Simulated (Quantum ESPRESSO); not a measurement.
CdTe:

```
Te Cd
1.0
     4.63327    0.00000    0.00000
    -2.31663    4.01253    0.00000
     0.00000    0.00000    7.60243
Te Cd
2 2
Direct
  0.66667 0.33333 0.87464
  0.33333 0.66667 0.37464
  0.66667 0.33333 0.50036
  0.33333 0.66667 0.00036
```

Measurements of this composition are mostly on another form, of space group No. 216.

Base run:

| Quantity | Value |
| --- | --- |
| Program | Quantum ESPRESSO 7.5 |
| Functional | PBEsol |
| Potentials or basis | GBRV 1.5 PBEsol |
| Cutoff | 612 eV |
| Density cutoff | 4898 eV |
| k mesh | 4 × 4 × 2, shifted |
| Occupations | fermi-dirac, width 0.05 eV |
| Spin | no spin polarisation |

Its results: pressure -0.9 GPa; largest force 0.010 eV/Å.

Q: The run is repeated on the same cell with these changes: functional from PBEsol to LDA; potentials or basis from GBRV 1.5 PBEsol to GBRV 1.5 LDA. What comes out?

A: Pressure -2.4 GPa; largest force 0.007 eV/Å.

Time and hardware: of two timed runs behind this (inputs of 4 atoms), the shorter took 2.8 min of wall time and the longer 3.2 min, on one thread of Intel Xeon Platinum 8488C (Sapphire Rapids). The hosts were shared, so the times are rough.
